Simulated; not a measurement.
**SnO2 — field gradients at the nuclei**

The cell is a Materials Project structure (computed, not necessarily an observed phase) whose atoms were relaxed with PBE, the cell held.

```yaml
crystal:
  lattice:
    - [4.78800, 0.00000, 0.00000]
    - [0.00000, 4.86658, 0.00000]
    - [0.00000, 0.00000, 3.24090]
  atoms:
    - { symbol: Sn, position: [0.50000, 0.50000, 0.50000] }
    - { symbol: Sn, position: [0.00000, 0.00000, 0.00000] }
    - { symbol: O, position: [0.30417, 0.30890, 0.00000] }
    - { symbol: O, position: [0.80417, 0.19110, 0.50000] }
    - { symbol: O, position: [0.19583, 0.80890, 0.50000] }
    - { symbol: O, position: [0.69583, 0.69110, 0.00000] }
```

Atoms are numbered from 1 in the order listed; like atoms form one site, named after its first atom.

Computed with an electronic-structure code: DFT, PBE, plane waves and PAW, scalar-relativistic, 420 eV cutoff, Γ-centred 7×7×10 k-points, Fermi–Dirac smearing 0.01 eV.

V_zz is the principal component of the electric field gradient with the largest magnitude, η = (V_xx − V_yy)/V_zz and C_Q = eQV_zz/h.

17O: I = 5/2, Q = -25.58 mb. Q values from Pyykkö, Mol. Phys. 116, 1328 (2018).

| site | atoms (order as listed) | first shell | V_zz (10²¹ V/m²) | η | C_Q (MHz) |
| --- | --- | --- | --- | --- | --- |
| Sn | 1, 2 | 6 O at 2.09 Å | -5.11 | 0.89 | – |
| O | 3, 4, 5, 6 | 3 Sn at 2.09 Å | -11.26 | 0.13 | 6.96 |

At O V_zz stands upright on the plane through its three neighbours (within 1°).

Sn has no stable isotope with a ground-state quadrupole moment in the table, so no C_Q is given.

Without spin–orbit coupling (the program notes it for Sn) the gradients can shift by some per cent, and by up to a factor of two, as the program warns.

The relaxation (4 steps) took 1.7 min of wall time (1.7 min of CPU time) and 0.51 GiB at its peak, on 1 thread of Arm Neoverse N1 (aarch64; 36 cores open to the job, memory cap 3.0 GiB, no GPU), a shared host with a load of 0.8 a core.
